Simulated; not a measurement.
# HfS2 (P-3m1): settings compared

One crystal, HfS2, is run at these levels: LDA, PBE; tasks: band structure, single point, equation of state.

All numbers are computed with an electronic-structure code; they aren't measurements. Logs are shortened: lines on timing, memory, paths and dates and some standing lists are left out, and cuts for length are marked.

**Experimental background.**

From “Stress-Tuned Optical Transitions in Layered 1T-MX2 (M= Hf, Zr, Sn; X= S, Se) Crystals”, 2022, arxiv:2210.12074, for a bulk crystal of HfS2: band gap 1.96 eV (indirect).

“Stress-Tuned Optical Transitions in Layered 1T-MX2 (M=Hf, Zr, Sn; X=S, Se) Crystals”, 2022, pmc:9565717 quotes, for a bulk crystal of HfS2: band gap 1.96 eV (indirect).

The results are compared with them further down.

## Step 1: The crystal as given

The structure is trigonal, space group P-3m1 (No. 164). Conventional cell: a = 3.640 Å, b = 3.640 Å, c = 6.056 Å, α = 90.00°, β = 90.00°, γ = 120.00°. Around Hf (site symmetry -3m) lie 6 S at 2.54 Å. S (site symmetry 3m) has 3 Hf at 2.54 Å as nearest neighbours.

The cell is a database's computed one.

## Step 2: Band structure, LDA

Input file input.yaml:

```yaml
crystal:
  lattice:
    - [3.63966418, 0.0, 0.0]
    - [-1.81983209, 3.1520416411, 0.0]
    - [0.0, 0.0, 6.05556247]
  atoms:
    - { symbol: Hf, position: [0.0, 0.0, 0.0] }
    - { symbol: S, position: [0.3333333333, 0.6666666667, 0.23604795] }
    - { symbol: S, position: [0.6666666667, 0.3333333333, 0.76395205] }
hamiltonian:
  xc: lda
  pseudopotentials: { kind: paw }
kpoints:
  mp_grid: { grid: [8, 8, 5] }
  band_path:
    path:
      - [[0.0, 0.0, 0.0], [0.5, 0.0, 0.0], [0.3333333333, 0.3333333333, 0.0], [0.0, 0.0, 0.0], [0.0, 0.0, 0.5], [0.5, 0.0, 0.5], [0.3333333333, 0.3333333333, 0.5], [0.0, 0.0, 0.5]]
      - [[0.5, 0.0, 0.5], [0.5, 0.0, 0.0]]
      - [[0.3333333333, 0.3333333333, 0.0], [0.3333333333, 0.3333333333, 0.5]]
    npoints: 14
scf:
  occupations: { method: fermi_dirac, width: 0.05 }
  n_extra_bands: 7
output:
  forces: true
  stress: true
  eigenvalues: true
  fatbands: true
```

Potentials or basis: built-in PAW.

Run with:

```console
> dft run input.yaml --threads 2 --pin off --max-ram 5632MiB --backend cpu --events-out ev --progress --plain --runs-dir out
```

Output:

```text
Warning: RAYON_NUM_THREADS=2 ignored (pool sized by the plan → 2); use --threads N
scf.n_extra_bands = 7 over 19 filled bands (N_el = 38.0): the run solves 26 bands
Engine: dft, x86_64-unknown-linux-gnu
Pseudopotentials: kind: paw
Pseudopotential: Hf, paw, valence charge 26, recommended cutoff 420 eV (normal), Hf.paw
Pseudopotential: S, paw, valence charge 6, recommended cutoff 420 eV (normal), S.paw
Functional definition: SPW92
  exchange = slater_x
  correlation = pw_c
Crystal: 3 atoms, lattice volume = 69.472 Å³
Basis set: ecut = 420 eV, 1317 PW (Γ)
Bands: 26, of which v1, the nominal top of the filled ones, is band 19 counted from 1 (18 counted from 0)
Symmetry: 12 space group operations
Space group: P-3m1 (ITA 164), of the structure as read, at distance tolerance 4.1e-5 Å
k-points: 40 of 320
Non-local potential: Hf, projectors of the file, l = 0: 3, l = 1: 2, l = 2: 2, l = 3: 3
Non-local potential: S, projectors of the file, l = 0: 2, l = 1: 2, l = 2: 2
PAW form: soft (Blöchl's): semilocal exchange-correlation on the pseudo side does not see the compensation charge
PAW frozen core: Hf, regenerated for the run's functional, and the local potential with it (the file was generated under x = pbe(κ = 0.804, μ = 0.2195149727645171), c = pbe(β = 0.06672455060314922))
PAW frozen core: S, regenerated for the run's functional, and the local potential with it (the file was generated under x = pbe(κ = 0.804, μ = 0.2195149727645171), c = pbe(β = 0.06672455060314922))
PAW one-centre angular grid: Hf, 590 points (default); XC on 64 Gauss nodes
PAW one-centre angular grid: S, 110 points (default); XC on 64 Gauss nodes
Initial density: superposition of atomic densities (neutral atoms: chi_scale 0, normalization atom), corrected by the library's trained network
Initial wavefunctions: pseudopotential atomic-orbital guess
Functional: x = slater, c = lda
SCF iter   1: F=—  HF=-17220.628062 eV  |F-HF|=—  |Δ(HF+E_count)|=         —  Δρ=7.22e-3  dr2=6.38e-2  ethr=1.77e-3  ⟨swp⟩=5.6  Hψ=4481  notcnv=0
preconditioner: auto → Resta (q_TF=auto, 2.467 Å⁻¹)  ε∞=4.5  [insulator: Δε(μ)=0.924 eV  Ē_g=13.128 eV  σ=0.050 eV  W_gap=1.00  n_scr=22 (ndim 8)  ℏωp=24.4 eV  f_vac=0.109  D(μ)=0.00/eV (n_scr^D=0)  ε∞_Penn≈4.5]
SCF iter   2: F=—  HF=-17220.615112 eV  |F-HF|=—  |Δ(HF+E_count)|=   1.29e-2  Δρ=2.96e-3  dr2=3.59e-3  ethr=1.68e-4  ⟨swp⟩=2.3  Hψ=1731  notcnv=0  defer=73
SCF iter   3: F=—  HF=-17220.614118 eV  |F-HF|=—  |Δ(HF+E_count)|=   9.95e-4  Δρ=1.44e-3  dr2=1.09e-3  ethr=9.46e-6  ⟨swp⟩=2.3  Hψ=1482  notcnv=0  defer=73
SCF iter   4: F=—  HF=-17220.613809 eV  |F-HF|=—  |Δ(HF+E_count)|=   3.09e-4  Δρ=6.42e-4  dr2=2.63e-4  ethr=2.88e-6  ⟨swp⟩=2.6  Hψ=1846  notcnv=0  defer=73
SCF iter   5: F=—  HF=-17220.613784 eV  |F-HF|=—  |Δ(HF+E_count)|=   2.46e-5  Δρ=1.20e-4  dr2=1.59e-5  ethr=6.93e-7  ⟨swp⟩=2.3  Hψ=1563  notcnv=0  defer=73
SCF iter   6: F=—  HF=-17220.613789 eV  |F-HF|=—  |Δ(HF+E_count)|=   5.21e-6  Δρ=3.08e-5  dr2=9.33e-7  ethr=4.19e-8  ⟨swp⟩=2.2  Hψ=1675  notcnv=0  defer=73
SCF iter   7: F=-17220.613790 eV  HF=-17220.613790 eV  |F-HF|=1.39e-8  |Δ(HF+E_count)|=   3.80e-7  Δρ=6.15e-6  dr2=4.00e-8  ethr=2.63e-10  ⟨swp⟩=7.7  Hψ=5311  notcnv=0
SCF 1 converged in 7 iterations: F = -17220.613790 eV  dr2 = 4.00e-8
NSCF: frozen V_eff on 129 k-points
SCF converged after 7 iterations
Free energy (F): -17220.613790 eV
Harris-Foulkes:  -17220.613790 eV  (|F-HF|=1.39e-8)
Internal energy: -17220.613787 eV  (E = F + TS)
E sigma→0 (E₀):  -17220.613789 eV
Entropy (-TS):   -0.000002 eV (-0.001 meV/atom)
Fermi energy:    8.715435 eV
--- Per-component energies (eV) ---
  E_band       = -239.874503
  E_kinetic    = 634.785510
  E_local      = -8487.204107  (includes V_loc(G=0)·N_el)
  E_nonlocal   = -1173.498455
  E_hartree    = 3910.516468
  E_xc         = -489.248985
  E_vxc        = -441.000538  (∫ρ·V_xc dr)
  E_paw        = -7822.423424  (= ΣΔE_a)
  E_vpaw       = 1406.005914  (= ΣTr[D̂ρ^β])
  E_aug_tail   = 0.000002  (compensation charges beyond the density's cutoff)
  E_ewald      = -3796.304433
  E_core_change = 2.763638  (= ΣΔE_core)
  E_smearing   = -0.000002  (= −TS)
  E_closure    = 0.000000  (closes the sum)
  Σ components = -17220.613790   (vs F -17220.613790, Δ=0.00e0)
--- Forces (eV/Å), atoms counted from 1 ---
  atom   1  Hf     0.00000000     0.00000000     0.00000000
  atom   2  S      0.00000000    -0.00000000    -0.21214628
  atom   3  S      0.00000000     0.00000000     0.21214628
  max |Σ_I F_I| component: 5.55e-17 eV/Å
--- Stress (GPa, compression-positive) ---
       -4.499920      -0.000000       0.000000
        0.000000      -4.499920       0.000000
        0.000000       0.000000      -2.774663
  P = ⅓ Tr σ = -3.9248 GPa (-39.248 kbar)
--- Band table (eV; the first three rows and the last of 40) ---
  k-point 0: bands = ["-53.7577", "-22.4503", "-22.3433", "-22.3433", "-4.8005", "-3.9205", "-3.7753", "-3.7540", "-3.7540", "-3.7463", "-3.7463", "-3.7336", "-2.9469", "3.5624", "5.3974", "5.3974", "8.1307", "8.1667", "8.1667", "10.0461", "10.0461", "10.7132", "13.3781", "13.6809", "13.6809", "13.9160"]
  k-point 1: bands = ["-53.7577", "-22.4504", "-22.3433", "-22.3433", "-4.7500", "-3.9323", "-3.7753", "-3.7540", "-3.7540", "-3.7463", "-3.7463", "-3.7336", "-3.0304", "3.8190", "5.4063", "5.4063", "7.5821", "8.1347", "8.1347", "10.0356", "10.0356", "10.8520", "13.7875", "13.7875", "13.8465", "14.0782"]
  k-point 2: bands = ["-53.7577", "-22.4505", "-22.3433", "-22.3433", "-4.6545", "-3.9608", "-3.7753", "-3.7540", "-3.7540", "-3.7463", "-3.7463", "-3.7336", "-3.1665", "4.3675", "5.4209", "5.4209", "6.6920", "8.0836", "8.0836", "10.0184", "10.0184", "10.9610", "13.9725", "13.9725", "14.2106", "15.0361"]
  k-point 39: bands = ["-53.7507", "-22.5005", "-22.4480", "-22.4087", "-3.8493", "-3.8158", "-3.7638", "-3.7592", "-3.7561", "-3.7522", "-3.7377", "-3.2559", "-3.0457", "3.9822", "4.6001", "5.0559", "5.9918", "6.3223", "6.6581", "10.5315", "11.5229", "11.7513", "13.7747", "14.7302", "15.7214", "16.2218"]
```

Wall time 5.2 s (2 threads of Intel Xeon Platinum 8259CL at 2.50GHz (Skylake/Cascade Lake), shared host); peak memory 0.44 GiB.

Results:

```yaml
Free_energy: -17220.6138 eV
Pressure: -3.9 GPa
Largest_force: 0.212 eV/Å
Band_gap_on_the_k_mesh: 1.04 eV, indirect (least direct gap 1.76 eV)
Band_gap_along_the_path: 1.02 eV, indirect (least direct gap 1.82 eV)
```

Forces on the atoms (eV/Å):
```
Hf   0.000  0.000  0.000
S    0.000  0.000 -0.212
S    0.000  0.000  0.212
```

Levels at the corners of the path, in eV from the valence-band top:
| point | band 16 | band 17 | band 18 | band 19 | band 20 | band 21 | band 22 | band 23 |
| --- | --- | --- | --- | --- | --- | --- | --- | --- |
| Γ | -2.80 | -0.07 | -0.03 | -0.03 | 1.85 | 1.85 | 2.52 | 5.18 |
| M | -2.48 | -2.45 | -1.79 | -1.24 | 1.17 | 3.87 | 3.87 | 6.14 |
| K | -3.51 | -2.06 | -2.06 | -1.65 | 2.43 | 3.59 | 3.59 | 5.56 |
| Γ | -2.80 | -0.07 | -0.03 | -0.03 | 1.85 | 1.85 | 2.52 | 5.18 |
| A | -2.77 | -1.68 | -0.12 | -0.12 | 1.82 | 1.82 | 2.78 | 5.81 |
| L | -2.59 | -2.33 | -1.06 | -0.90 | 1.02 | 3.86 | 3.91 | 5.63 |
| H | -3.66 | -2.07 | -1.78 | -1.78 | 2.60 | 3.28 | 3.28 | 6.10 |
| A | -2.77 | -1.68 | -0.12 | -0.12 | 1.82 | 1.82 | 2.78 | 5.81 |
| L | -2.59 | -2.33 | -1.06 | -0.90 | 1.02 | 3.86 | 3.91 | 5.63 |
| M | -2.48 | -2.45 | -1.79 | -1.24 | 1.17 | 3.87 | 3.87 | 6.14 |
| K | -3.51 | -2.06 | -2.06 | -1.65 | 2.43 | 3.59 | 3.59 | 5.56 |
| H | -3.66 | -2.07 | -1.78 | -1.78 | 2.60 | 3.28 | 3.28 | 6.10 |

Caveat: spin-orbit coupling is left out, which moves the levels of the heavy elements; the PAW data sets come from PBE, with cores solved anew for the run's functional, which leaves a small shift of forces and pressure.

## Step 3: Band structure, PBE

input.yaml: that of step 2 with these lines changed.

```diff
@@ -10,3 +10,3 @@
 hamiltonian:
-  xc: lda
+  xc: pbe
   pseudopotentials: { kind: paw }
```

Potentials or basis: built-in PAW.

Run with:

```console
> dft run input.yaml --threads 2 --pin off --max-ram 5632MiB --backend cpu --events-out ev --progress --plain --runs-dir out
```

Run time: 5.6 s. Hardware: 2 threads of Intel Xeon Platinum 8259CL at 2.50GHz (Skylake/Cascade Lake), shared host; peak memory 0.45 GiB.

The run converged. Its results:

```
Free energy             : -17530.1870 eV
Pressure                : 1.9 GPa
Largest force           : 0.216 eV/Å
Band gap on the k mesh  : 1.20 eV, indirect (least direct gap 1.92 eV)
Band gap along the path : 1.18 eV, indirect (least direct gap 1.98 eV)
```

Forces in eV/Å, atoms in the order of the input:
```
Hf   0.000  0.000  0.000
S    0.000  0.000  0.216
S    0.000  0.000 -0.216
```

Stress tensor (GPa, compression positive):
```
1.58 0.00 0.00
0.00 1.58 0.00
0.00 0.00 2.42
```

Levels at the corners of the path, in eV from the valence-band top:
| point | band 16 | band 17 | band 18 | band 19 | band 20 | band 21 | band 22 | band 23 |
| --- | --- | --- | --- | --- | --- | --- | --- | --- |
| Γ | -2.77 | -0.06 | -0.04 | -0.04 | 2.02 | 2.02 | 2.70 | 5.51 |
| M | -2.45 | -2.39 | -1.75 | -1.24 | 1.32 | 4.06 | 4.07 | 6.37 |
| K | -3.46 | -2.03 | -2.03 | -1.63 | 2.62 | 3.74 | 3.74 | 5.73 |
| Γ | -2.77 | -0.06 | -0.04 | -0.04 | 2.02 | 2.02 | 2.70 | 5.51 |
| A | -2.74 | -1.59 | -0.13 | -0.13 | 1.99 | 1.99 | 2.96 | 5.89 |
| L | -2.56 | -2.28 | -1.06 | -0.91 | 1.18 | 4.05 | 4.11 | 5.85 |
| H | -3.60 | -2.03 | -1.76 | -1.76 | 2.78 | 3.45 | 3.45 | 6.22 |
| A | -2.74 | -1.59 | -0.13 | -0.13 | 1.99 | 1.99 | 2.96 | 5.89 |
| L | -2.56 | -2.28 | -1.06 | -0.91 | 1.18 | 4.05 | 4.11 | 5.85 |
| M | -2.45 | -2.39 | -1.75 | -1.24 | 1.32 | 4.06 | 4.07 | 6.37 |
| K | -3.46 | -2.03 | -2.03 | -1.63 | 2.62 | 3.74 | 3.74 | 5.73 |
| H | -3.60 | -2.03 | -1.76 | -1.76 | 2.78 | 3.45 | 3.45 | 6.22 |

Caveat: spin-orbit coupling is left out, which moves the levels of the heavy elements; this functional lacks dispersion, which binds the layers, so the pressure and a relaxed spacing across them are unreliable.

(Part 1 of 2 ends here.)
